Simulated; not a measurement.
# KBiS2: one crystal by all-electron and frozen-core methods, part 2 of 2

The same cell of KBiS2 is computed with LAPW, all electrons, PAW on the default files and all-electron PAW on datasets made for the crystal, to set the results side by side.

DFT PBE; a database cell (COD). «Crystal datasets» are all-electron PAW datasets made for this crystal.

### Step 3. PAW on the default files

Input file input.yaml:

```yaml
crystal:
  lattice:
    - [2.0643987687, 1.1918811848, 7.36347]
    - [-2.0643987687, 1.1918811848, 7.36347]
    - [0.0, -2.3837623696, 7.36347]
  atoms:
    - { symbol: K, position: [0.5, 0.5, 0.5] }
    - { symbol: Bi, position: [0.0, 0.0, 0.0] }
    - { symbol: S, position: [0.73773, 0.73773, 0.73773] }
    - { symbol: S, position: [0.26227, 0.26227, 0.26227] }
kpoints:
  mp_grid: { grid: [7, 7, 7] }
  band_path:
    path:
      - [0.0, 0.0, 0.0]
      - [0.5, 0.5, 0.5]
      - [0.815866683, 0.184133317, 0.5]
      - [0.5, -0.184133317, 0.184133317]
      - [0.5, 0.0, 0.0]
      - [0.0, 0.0, 0.0]
      - [0.3420666585, -0.3420666585, 0.0]
      - [0.6579333415, 0.0, 0.3420666585]
      - [0.5, 0.0, 0.5]
    npoints: 8
scf:
  occupations: { method: fermi_dirac, width: 0.03 }
hamiltonian:
  xc: pbe
  pseudopotentials: { kind: paw }
output:
  forces: true
  stress: true
  eigenvalues: true
  efg: { contact_densities: true }
  populations: true
  bader: true
  dos: { projected: true, de: 0.2, e_range: [-14, 8] }
```

Output:

```text
basis.fft_grid_basis auto: the FFT boxes are laid along the combinations [[1, 0, -1], [0, 1, -1], [0, 0, 1]] of the cell's own vectors, 4.129, 4.129 and 7.740 Å long. The dense box has 30×30×54 points. Along the cell's own vectors, as sized, it would have 54×54×54, 3.24 times as many. Of the 12 symmetry operations that the crystal satisfies within crystal.symmetry.tolerance (time reversal apart; of a slab, those that keep its plane) the dense box along the cell's own vectors carries 12, and the one as laid loses 8 of those. basis.fft_grid_basis: typed keeps the cell's own vectors: state it where this run's energies or levels are differenced outside the engine with another run's, or held beside a run that keeps those vectors.
Bi: output.efg is read without spin–orbit coupling, which moves field gradients at and beside such atoms by some per cent and up to a factor of two; PAW files take it under magnetization.noncollinear and magnetization.spin_orbit
Engine: dft
Pseudopotentials: kind: paw
Pseudopotential: K, paw, valence charge 9, recommended cutoff 420 eV (normal)
Pseudopotential: Bi, paw, valence charge 15, recommended cutoff 420 eV (normal)
Pseudopotential: S, paw, valence charge 6, recommended cutoff 420 eV (normal)
Functional definition: PBE
  parameter kappa = 0.804
  parameter beta = 0.06672455060314922
  exchange = pbe_x(kappa = kappa, mu = beta*pi^2/3)
  correlation = pbe_c(beta = beta)
Crystal: 4 atoms, lattice volume = 108.708 Å³
Basis set: ecut = 420 eV, 2107 PW (Γ), FFT grids on a1−a3, a2−a3, a3, exchange–correlation on 60×60×108 points (8 copies of the dense FFT grid, shifted against one another)
Bands: 22, of which v1, the nominal top of the filled ones, is band 18 counted from 1 (17 counted from 0)
Symmetry: 12 space group operations
Space group: R-3m (ITA 166), of the structure as read, at distance tolerance 4.8e-5 Å
k-points: 44 of 343
Non-local potential: K, projectors of the file, l = 0: 3, l = 1: 2, l = 2: 2
Non-local potential: Bi, projectors of the file, l = 0: 2, l = 1: 2, l = 2: 2, l = 3: 2
Non-local potential: S, projectors of the file, l = 0: 2, l = 1: 2, l = 2: 2
PAW form: soft (Blöchl's): semilocal exchange-correlation on the pseudo side does not see the compensation charge
PAW one-centre angular grid: K, 110 points (default); XC on 64 Gauss nodes
PAW one-centre angular grid: Bi, 590 points (default); XC on 64 Gauss nodes
PAW one-centre angular grid: S, 110 points (default); XC on 64 Gauss nodes
Initial density: superposition of atomic densities (neutral atoms: chi_scale 0, normalization atom), corrected by the library's trained network
Initial wavefunctions: pseudopotential atomic-orbital guess
Functional: x = pbe(κ = 0.804, μ = 0.2195149727645171), c = pbe(β = 0.06672455060314922)
SCF iter   1: F=—  HF=-15741.696577 eV  |F-HF|=—  |Δ(HF+E_count)|=         —  Δρ=8.33e-4  dr2=6.78e-4  ethr=1.77e-3  ⟨swp⟩=7.4  Hψ=5098  notcnv=0
preconditioner: auto → Resta (q_TF=auto, 2.269 Å⁻¹)  ε∞=3.7  [insulator: Δε(μ)=1.473 eV  Ē_g=10.607 eV  σ=0.030 eV  W_gap=1.00  n_scr=28 (ndim 8)  ℏωp=17.4 eV  f_vac=0.038  D(μ)=0.00/eV (n_scr^D=0)  ε∞_Penn≈3.7]
SCF iter   2: F=—  HF=-15741.694389 eV  |F-HF|=—  |Δ(HF+E_count)|=   2.19e-3  Δρ=4.73e-4  dr2=1.89e-4  ethr=1.88e-6  ⟨swp⟩=2.5  Hψ=2192  notcnv=0
SCF iter   3: F=—  HF=-15741.694528 eV  |F-HF|=—  |Δ(HF+E_count)|=   1.39e-4  Δρ=1.23e-4  dr2=1.77e-5  ethr=5.24e-7  ⟨swp⟩=2.0  Hψ=1716  notcnv=0
SCF iter   4: F=—  HF=-15741.694458 eV  |F-HF|=—  |Δ(HF+E_count)|=   7.04e-5  Δρ=5.20e-5  dr2=2.89e-6  ethr=4.90e-8  ⟨swp⟩=2.9  Hψ=1701  notcnv=0
SCF iter   5: F=—  HF=-15741.694459 eV  |F-HF|=—  |Δ(HF+E_count)|=   1.29e-6  Δρ=1.43e-5  dr2=3.63e-7  ethr=8.01e-9  ⟨swp⟩=2.0  Hψ=1715  notcnv=0
SCF iter   6: F=-15741.694459 eV  HF=-15741.694459 eV  |F-HF|=8.00e-9  |Δ(HF+E_count)|=   2.89e-7  Δρ=6.29e-6  dr2=4.73e-8  ethr=2.78e-10  ⟨swp⟩=6.0  Hψ=4695  notcnv=0
SCF 1 converged in 6 iterations: F = -15741.694459 eV  dr2 = 4.73e-8
NSCF: frozen V_eff on 65 k-points
SCF converged after 6 iterations
Free energy (F): -15741.694459 eV
Harris-Foulkes:  -15741.694459 eV  (|F-HF|=8.00e-9)
Internal energy: -15741.694459 eV  (E = F + TS)
E sigma→0 (E₀):  -15741.694459 eV
Fermi energy:    6.571533 eV
--- Per-component energies (eV) ---
  E_band       = -230.630421
  E_kinetic    = 768.870735
  E_local      = -2568.503923  (includes V_loc(G=0)·N_el)
  E_nonlocal   = 632.193695
  E_hartree    = 873.521859
  E_xc         = -482.485034
  E_vxc        = -486.016233  (∫ρ·V_xc dr)
  E_paw        = -12644.799942  (= ΣΔE_a)
  E_vpaw       = -324.223000  (= ΣTr[D̂ρ^β])
  E_aug_tail   = -0.000438  (compensation charges beyond the density's cutoff)
  E_ewald      = -2320.491412
  E_smearing   = -0.000000  (= −TS)
  E_closure    = 0.000000  (closes the sum)
  Σ components = -15741.694459   (vs F -15741.694459, Δ=0.00e0)
--- Forces (eV/Å), atoms counted from 1 ---
  atom   1  K     -0.00000000    -0.00000000    -0.00000000
  atom   2  Bi     0.00000000    -0.00000000     0.00000000
  atom   3  S      0.00000000    -0.00000000     0.04676551
  atom   4  S      0.00000000     0.00000000    -0.04676551
  max |Σ_I F_I| component: 7.89e-31 eV/Å
--- Stress (GPa, compression-positive) ---
        1.075613       0.000000       0.000000
        0.000000       1.075613       0.000000
        0.000000       0.000000       1.182333
  P = ⅓ Tr σ = 1.1112 GPa (11.112 kbar)
--- PAW observables at the nuclei: V_zz in 10²¹ V/m², potentials from the cell's mean, atoms counted from 1 ---
  atom   1  K  V_zz =    -1.496494   η = 0.0000   by run symmetry: allowed
            electrostatic potential = -2066.806581 V   contact ρ = 34767.727244 e/Å³
  atom   2  Bi V_zz =    +2.127580   η = 0.0000   by run symmetry: allowed
            electrostatic potential = -17825.293554 V   contact ρ = 17906807.953204 e/Å³
  atom   3  S  V_zz =    -1.115333   η = 0.0000   by run symmetry: allowed
            electrostatic potential = -1633.755490 V   contact ρ = 19768.522308 e/Å³
  atom   4  S  V_zz =    -1.115333   η = 0.0000   by run symmetry: allowed
            electrostatic potential = -1633.755490 V   contact ρ = 19768.522308 e/Å³
--- Band table (eV; the first three rows and the last of 44) ---
  k-point 0: bands = ["-23.2109", "-16.4805", "-16.4658", "-16.4658", "-16.4586", "-16.4586", "-7.2236", "-6.9352", "-6.6648", "-6.6648", "-5.1192", "-1.9728", "4.6279", "4.6279", "4.7624", "4.9150", "5.0489", "5.0489", "7.4113", "8.8772", "8.8772", "10.8286"]
  k-point 1: bands = ["-23.2078", "-16.4782", "-16.4673", "-16.4615", "-16.4608", "-16.4590", "-7.0988", "-6.8839", "-6.6739", "-6.6579", "-5.0962", "-2.1738", "3.5572", "4.2327", "4.3115", "4.9152", "5.1641", "5.6668", "8.0369", "8.7110", "9.1368", "11.2164"]
  k-point 2: bands = ["-23.2009", "-16.4797", "-16.4707", "-16.4615", "-16.4612", "-16.4485", "-6.9395", "-6.8138", "-6.6944", "-6.3775", "-5.0417", "-2.7879", "2.6625", "3.5907", "3.6839", "4.8038", "5.1599", "5.6029", "8.3745", "9.5644", "9.8565", "11.2508"]
  k-point 43: bands = ["-23.2078", "-16.4782", "-16.4673", "-16.4615", "-16.4608", "-16.4590", "-7.3187", "-6.7313", "-6.6740", "-6.4195", "-5.3291", "-2.0923", "3.7418", "4.2431", "4.3322", "4.5038", "5.1541", "5.7172", "8.0306", "9.0854", "9.0892", "10.8596"]
--- Löwdin populations: 4 sites ---
  site symbol       q [e]
     0      K      8.2870
     1     Bi     14.1455
     2      S      6.7070
     3      S      6.7070
  spilling = 0.004269 (of n_electrons = 36.000000)
--- Bader charges: 4 sites ---
  site symbol  charge [e]  shift [e]
     0      K      0.7890     0.0000
     1     Bi      1.3071     0.0000
     2      S     -1.0480     0.0000
     3      S     -1.0481     0.0000
  estimated error of the sums over rays = 4.3e-4 e
```

Wall time 19 s (1 thread, shared host).

In short: pressure 1.11 GPa; gap 1.46 eV, indirect from Γ–S0 to T; largest force 0.047 eV/Å; Vzz K1 -1.50 (η = 0.00), Bi2 2.13 (η = 0.00), S3 -1.12 (η = 0.00) (10²¹ V/m²).

```csv
atom,Bader charge (e),basin volume (Å³)
K1,+0.79,21.37
Bi2,+1.31,22.83
S3,-1.05,32.25
```

### Step 4. All-electron PAW on datasets made for the crystal

input.yaml: that of step 3 with these lines changed.

```diff
@@ -28,3 +28,3 @@
   xc: pbe
-  pseudopotentials: { kind: paw }
+  pseudopotentials: { kind: all_electron, datasets: crystal }
 output:
@@ -34,4 +34 @@
   efg: { contact_densities: true }
-  populations: true
-  bader: true
-  dos: { projected: true, de: 0.2, e_range: [-14, 8] }
```

Output (excerpt; [...] marks lines left out):

```text
[...]
Bi: output.efg is read without spin–orbit coupling, which moves field gradients at and beside such atoms by some per cent and up to a factor of two; PAW files take it under magnetization.noncollinear and magnetization.spin_orbit
[...]
[... 1 set-up line as earlier in the session ...]
Pseudopotential: K, paw, valence charge 9, recommended cutoff 260 eV (normal), Koelling and Harmon's equation, gaussian nucleus
Pseudopotential: Bi, paw, valence charge 15, recommended cutoff 260 eV (normal), Koelling and Harmon's equation, gaussian nucleus
Pseudopotential: S, paw, valence charge 6, recommended cutoff 260 eV (normal), Koelling and Harmon's equation, gaussian nucleus
[... 1 set-up line as earlier in the session ...]
[...]
Crystal: 4 atoms, lattice volume = 108.708 Å³
[...]
--- PAW observables at the nuclei: V_zz in 10²¹ V/m², potentials from the cell's mean, atoms counted from 1 ---
  atom   1  K  V_zz =    -1.478717   η = 0.0000   by run symmetry: allowed
            electrostatic potential = -2066.780998 V   contact ρ = 34808.099130 e/Å³
  atom   2  Bi V_zz =    +2.244116   η = 0.0000   by run symmetry: allowed
            electrostatic potential = -17825.198430 V   contact ρ = 17894309.824727 e/Å³
  atom   3  S  V_zz =    -1.114968   η = 0.0000   by run symmetry: allowed
            electrostatic potential = -1633.639970 V   contact ρ = 19786.618474 e/Å³
  atom   4  S  V_zz =    -1.114968   η = 0.0000   by run symmetry: allowed
            electrostatic potential = -1633.639970 V   contact ρ = 19786.618474 e/Å³
--- Band table (eV; the first three rows and the last of 44) ---
  k-point 0: bands = ["-21.5973", "-14.8688", "-14.8558", "-14.8558", "-14.8473", "-14.8473", "-5.6084", "-5.3218", "-5.0509", "-5.0509", "-3.5048", "-0.3594", "6.2424", "6.2424", "6.3778", "6.5284", "6.6636", "6.6636", "9.0267", "10.4913"]
[...]
```

Wall time 11 s (1 thread, shared host).

Read from it: pressure 1.12 GPa; gap 1.46 eV, indirect from Γ–S0 to T; largest force 0.049 eV/Å; Vzz K1 -1.48 (η = 0.00), Bi2 2.24 (η = 0.00), S3 -1.11 (η = 0.00) (10²¹ V/m²).

```csv
atom,contact density (e/Å³)
K1,34808.1
Bi2,1.789431e+07
S3,19786.62
```

### Step 5. Comparison

Highest filled and lowest empty level at the labelled points (eV from each run's valence-band top):

```csv
point,LAPW top,LAPW bottom,PAW top,PAW bottom,crystal datasets top,crystal datasets bottom
Γ,-0.74,1.62,-0.74,1.62,-0.74,1.62
T,-0.31,1.46,-0.31,1.46,-0.31,1.46
H2,-0.05,3.75,-0.05,3.75,-0.05,3.75
H0,-0.05,3.75,-0.05,3.75,-0.05,3.75
L,-0.48,2.75,-0.48,2.75,-0.48,2.75
Γ,-0.74,1.62,-0.74,1.62,-0.74,1.62
S0,-0.06,3.82,-0.05,3.82,-0.06,3.82
S2,-0.06,3.82,-0.05,3.82,-0.06,3.82
F,-0.79,2.77,-0.79,2.77,-0.79,2.77
```

| method | pressure (GPa) | gap (eV) | largest force (eV/Å) | Vzz K1 (10²¹ V/m²) | Vzz Bi2 (10²¹ V/m²) | Vzz S3 (10²¹ V/m²) | SCF cycles, all passes |
| --- | --- | --- | --- | --- | --- | --- | --- |
| LAPW | 1.12 | 1.46 | 0.049 | – | – | – | 9 |
| PAW | 1.11 | 1.46 | 0.047 | -1.50 | 2.13 | -1.12 | 6 |
| crystal datasets | 1.12 | 1.46 | 0.049 | -1.48 | 2.24 | -1.11 | 8 |

### Step 6. Outcome

This closing draws on all 2 parts.

```
           quantity                                               value
           pressure      LAPW 1.12, PAW 1.11, crystal datasets 1.12 GPa
         gap (LAPW)                    1.46 eV, indirect from Γ–S0 to T
      largest force  LAPW 0.049, PAW 0.047, crystal datasets 0.049 eV/Å
Bader charges (PAW)                     K1 +0.79, Bi2 +1.31, S3 -1.05 e
```

In words: At this geometry the cell is under compression of 1.1 GPa, so it would expand if let go. The gap is 1.46 eV, indirect from Γ–S0 to T. Spin-orbit coupling is left out, though the cell holds Bi; it can shift such gaps by tenths of an eV. The top eV of the valence band is mostly S 3p (93 % of the projected weight). The projection holds only the free atom's occupied shells (K 4s, Bi 6s, Bi 6p, S 3s, S 3p in this range). The field gradient at Bi2, the largest by crystal datasets, is 2.13 by PAW and 2.24 by crystal datasets (10²¹ V/m²); frozen cores can miss part of the core's response. Spin–orbit coupling is left out, which moves gradients at and beside heavy atoms by some per cent and at worst by a factor of two. In pressure, PAW differs from LAPW by less than 0.01 GPa and less than 0.01 eV in the gap. The forces differ by at most 2 meV/Å in a component, on a largest force of 0.049 eV/Å.

These are semilocal Kohn-Sham gaps, which aren't the measured quantity. Such gaps usually fall short of the measured ones; spin-orbit coupling, left out here, narrows gaps with Bi, so the two errors partly cancel.
